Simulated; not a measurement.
**ZnCdS₂ under strain**

Computed with an electronic-structure code, DFT PBE, scalar-relativistic, plane waves, PAW. (420 eV cutoff, 12×12×4 k-mesh, Gaussian smearing of 0.02 eV, no spin polarisation)

The relaxed crystal:

```yaml
crystal:
  lattice:
    - [4.00615, 0.00000, 0.00000]
    - [-2.00307, 3.46943, 0.00000]
    - [0.00000, 0.00000, 6.62392]
  atoms:
    - { symbol: Zn, position: [0.00000, 0.00000, 0.99989] }
    - { symbol: Cd, position: [0.33333, 0.66667, 0.50571] }
    - { symbol: S, position: [0.33333, 0.66667, 0.89155] }
    - { symbol: S, position: [0.00000, 0.00000, 0.35485] }
```

Deformation: shear that moves c along a by the strain times its height over the a-b plane, the cell held and the atoms relaxed, all within the symmetry that the strain leaves. Energies are extrapolated to zero smearing. Stress is positive in compression, on the Cartesian axes of the cell above. Gaps are Kohn–Sham gaps over the whole zone.

Strains computed: +2.0, +4.0, +6.0, +8.0, +12.0 %.

Task: At which strain does the energy stand 19.9 meV/atom over the relaxed crystal with σxx = -0.66, σyy = -0.04, σzz = -0.26, σyz = -0.02, σxz = -2.26, σxy = 0.04 GPa?

Result: +12.0 %. The gap there is 1.16 eV against 1.32 unstrained.

Cost: 6 runs of about 21 core-minutes in all, on Arm Neoverse V1 (shared hosts).